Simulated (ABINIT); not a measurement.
Runs of ABINIT 10.8.3 (patched build) on HgS. It takes space group F-43m (No. 216, cubic). Conventional cell: a = 5.852 Å, b = 5.852 Å, c = 5.852 Å, α = 90.00°, β = 90.00°, γ = 90.00°. Hg (site symmetry -43m) has 4 S at 2.53 Å as nearest neighbours. S (site symmetry -43m) has 4 Hg at 2.53 Å as nearest neighbours. Measurements of this composition are mostly on another form, of space group No. 152.

| level | gap on the mesh (eV) | pressure (GPa) |
| --- | --- | --- |
| PBE | none | 4.4 |
| LDA | none | (a) |
| WC | none | 1.3 |
| AM05 | none | (b) |
| r2SCAN | none | 2.8 |

Alike in all rows: task band structure; potentials or basis JTH PAW PBE v2.0; no spin polarisation; cell as given; k mesh 8 × 8 × 8; cutoff (eV) 653; smearing fermi-dirac 0.05 eV.

Fill in the values left out.

(a) -1.0; (b) 1.5.

Caveats: spin-orbit coupling is left out, which moves the levels of the heavy elements; the PAW data sets were made with another functional, which shifts forces and pressure a little (some runs).

A k mesh can miss the band edges, and the runs leave out spin-orbit coupling on Hg.

A gap of «none» marks a metal or a gap under the smearing width.

Wall time of the runs with 2 atoms in the input: PBE band structure, 2.9 min; WC band structure, 3 min; LDA band structure, 3 min; AM05 band structure, 3.1 min; r2SCAN band structure, 11 min. They ran on one thread of Intel Xeon Platinum 8375C (Ice Lake). Launch command: `abinit run.abi > log 2>&1`. This isn't a like-for-like benchmark. The hosts were shared, so the times are rough.
